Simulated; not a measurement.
A (100) slab of Ti2O (P-3m1 (No. 164)), 15 planes, outer planes Ti (top) and O (bottom), with 15 atoms (Ti10O5) in a surface cell of A = 14.315 Å², as cut from the bulk:

```xyz
15
Lattice="2.9790 0.0000 0.0000 0.0000 4.8053 0.0000 0.0000 0.0000 27.0394" Properties=species:S:1:pos:R:3 pbc="T T T"
O     1.4895    0.0000    7.5000
Ti    0.0000    1.2790    8.3600
Ti    1.4895    3.5263    9.2199
O     0.0000    0.0000   10.0799
Ti    1.4895    1.2790   10.9398
Ti    0.0000    3.5263   11.7998
O     1.4895    0.0000   12.6597
Ti    0.0000    1.2790   13.5197
Ti    1.4895    3.5263   14.3796
O     0.0000    0.0000   15.2396
Ti    1.4895    1.2790   16.0995
Ti    0.0000    3.5263   16.9595
O     1.4895    0.0000   17.8195
Ti    0.0000    1.2790   18.6794
Ti    1.4895    3.5263   19.5394
```

Level of theory: DFT PBE, scalar-relativistic, plane waves, PAW. Settings: cutoff 420 eV, Γ-centred mesh 12×7×1 on the computed 15-atom cell, Gaussian smearing of 0.10 eV; no spin polarisation. A dipole correction removes the field between periodic images along c.

Against the same 15 atoms in the bulk, the slab as cut lies 4.729 eV higher and the relaxed slab 3.873 eV higher.

(1) Work out the surface energy before and after relaxation.

(2) What is the ideal work of this cut, per area?

Spin polarisation was left out, and a magnetic state may lie lower.

Answers

(1) The slab has two faces, so γ = (E_slab − N·E_bulk)/(2A), the mean of both. As cut: 4.729/(2 × 14.315) = 0.1652 eV/Å², and 1 eV/Å² = 16.02 J/m², so γ = 2.65 J/m². Relaxed: 3.873/(2 × 14.315) = 0.1353 eV/Å² = 2.17 J/m². Relaxation recovers 18 % of the cost of cutting.

(2) Griffith's ideal work is 2γ: 5.29 J/m² if the new faces stay rigid, 4.33 J/m² if they relax. Other cuts parallel to this plane can cost less. One thickness was run, 15 planes, so γ can still shift with it.

Wall-clock times, where recorded: PBE single point (2 runs, 3 to 15 atoms), 21 to 47 s each on 1 to 2 threads; PBE cell relaxation (3 atoms), 66 s on one thread; PBE relaxation (15 atoms), 7.6 min on 2 threads. They ran on Intel Xeon Platinum 8259CL (Skylake/Cascade Lake) or Intel Xeon Platinum 8375C (Ice Lake). Launch command of the longest: `dft run input.yaml --threads 2 --pin off --max-ram 5120MiB --backend cpu --events-out ev --progress --plain --runs-dir out`. Each time covers all that its run computed. The hosts were shared, so the times are rough. The program was a development build.
